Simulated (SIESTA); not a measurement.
# Mo2C: density of states with PBEsol+U

Crystal: Mo2C.

```
Mo C
1.0
     3.05605    0.00000    0.00000
    -1.52802    2.64662    0.00000
     0.00000    0.00000    4.63896
Mo C
2 1
Cartesian
  1.5280 0.8822 3.4803
  0.0000 1.7644 1.1587
  0.0000 0.0000 2.3195
```

The cell comes from a database or a generator and needn't be the stable form of this composition.

```json
{
  "Program": "SIESTA 5.4.2",
  "Task": "density of states",
  "Functional": "PBEsol",
  "Potentials or basis": "PseudoDojo 0.4 standard (PBEsol files)",
  "Basis": "DZP (energy shift 0.003 Ry; two zetas on semicore shells)",
  "Grid cutoff": "800 Ry",
  "Energy shift": "0.003 Ry",
  "k mesh": "8 × 8 × 4",
  "Occupations": "fermi-dirac, width 0.05 eV",
  "Spin": "no spin polarisation",
  "Hubbard terms": "Mo d U = 2 eV",
  "Hubbard projector method": "1",
  "U from the first cycle": "yes",
  "broadening (eV)": "0.1 eV",
  "window from (eV)": "-10 eV",
  "window to (eV)": "10 eV",
  "energy points": "201",
  "k mesh for the DOS": "12 × 12 × 6"
}
```

| Item | Value |
| --- | --- |
| Pressure | -4.0 GPa |
| Largest force | 0.203 eV/Å |
| Band gap on the k mesh | none (metal or under the smearing width) |

Forces on the atoms (eV/Å):
```
Mo   0.000  0.000  0.203
Mo   0.000  0.000 -0.203
C    0.000  0.000  0.000
```

Stress tensor (GPa, compression positive):
```
-3.12  0.00  0.00
 0.00 -3.12  0.00
 0.00  0.00 -5.82
```

States per cell in windows of 0.5 eV (zero at the Fermi level; states under -8 eV left out):
| from (eV) | total | Mo_d | C_p | Mo_p | Mo_s | C_d | C_s |
| --- | --- | --- | --- | --- | --- | --- | --- |
| -8.0 | 0.00 | 0.00 | 0.00 | 0.00 | 0.00 | 0.00 | 0.00 |
| -7.5 | 0.38 | 0.15 | 0.13 | 0.01 | 0.09 | 0.00 | 0.00 |
| -7.0 | 1.23 | 0.48 | 0.45 | 0.08 | 0.21 | 0.00 | 0.00 |
| -6.5 | 0.67 | 0.29 | 0.26 | 0.05 | 0.07 | 0.00 | 0.00 |
| -6.0 | 1.24 | 0.60 | 0.50 | 0.07 | 0.06 | 0.01 | 0.00 |
| -5.5 | 2.25 | 1.16 | 0.97 | 0.09 | 0.02 | 0.00 | 0.00 |
| -5.0 | 0.30 | 0.17 | 0.11 | 0.01 | 0.00 | 0.00 | 0.00 |
| -4.5 | 0.28 | 0.26 | 0.01 | 0.00 | 0.00 | 0.02 | 0.00 |
| -4.0 | 0.58 | 0.52 | 0.02 | 0.01 | 0.01 | 0.03 | 0.00 |
| -3.5 | 1.04 | 0.87 | 0.03 | 0.07 | 0.03 | 0.04 | 0.00 |
| -3.0 | 1.44 | 1.09 | 0.05 | 0.19 | 0.08 | 0.03 | 0.01 |
| -2.5 | 1.30 | 0.94 | 0.06 | 0.19 | 0.07 | 0.02 | 0.01 |
| -2.0 | 1.07 | 0.82 | 0.04 | 0.14 | 0.04 | 0.02 | 0.01 |
| -1.5 | 0.90 | 0.72 | 0.03 | 0.11 | 0.02 | 0.02 | 0.01 |
| -1.0 | 0.58 | 0.52 | 0.02 | 0.02 | 0.00 | 0.01 | 0.00 |
| -0.5 | 0.66 | 0.61 | 0.02 | 0.01 | 0.00 | 0.01 | 0.00 |
| 0.0 | 0.92 | 0.84 | 0.04 | 0.03 | 0.01 | 0.01 | 0.00 |
| 0.5 | 1.21 | 1.07 | 0.07 | 0.04 | 0.01 | 0.01 | 0.00 |
| 1.0 | 1.66 | 1.50 | 0.09 | 0.04 | 0.01 | 0.01 | 0.00 |
| 1.5 | 1.69 | 1.51 | 0.10 | 0.05 | 0.02 | 0.01 | 0.01 |
| 2.0 | 1.13 | 0.95 | 0.08 | 0.07 | 0.02 | 0.01 | 0.00 |
| 2.5 | 1.02 | 0.76 | 0.13 | 0.11 | 0.02 | 0.01 | 0.00 |
| 3.0 | 0.56 | 0.36 | 0.10 | 0.08 | 0.00 | 0.00 | 0.01 |
| 3.5 | 0.58 | 0.35 | 0.12 | 0.08 | 0.01 | 0.00 | 0.02 |
| 4.0 | 0.72 | 0.42 | 0.18 | 0.08 | 0.01 | 0.01 | 0.02 |
| 4.5 | 0.89 | 0.49 | 0.26 | 0.09 | 0.02 | 0.01 | 0.02 |
| 5.0 | 0.54 | 0.30 | 0.16 | 0.04 | 0.01 | 0.00 | 0.02 |
| 5.5 | 0.78 | 0.47 | 0.20 | 0.05 | 0.02 | 0.01 | 0.04 |
| 6.0 | 0.46 | 0.27 | 0.14 | 0.02 | 0.02 | 0.00 | 0.01 |
| 6.5 | 0.59 | 0.34 | 0.15 | 0.05 | 0.03 | 0.00 | 0.03 |
| 7.0 | 0.25 | 0.12 | 0.05 | 0.05 | 0.02 | 0.00 | 0.01 |
| 7.5 | 0.54 | 0.23 | 0.05 | 0.13 | 0.09 | 0.02 | 0.01 |

Wall time 7.7 min on 1 thread of Arm Neoverse N1, with other jobs on the host, peak memory 0.45 GiB.

Caveat: the basis of atomic orbitals isn't converged, which shifts pressures, moduli and gaps; U without spin polarisation on a metal has little footing; the U is typed as a test and isn't derived for this compound.
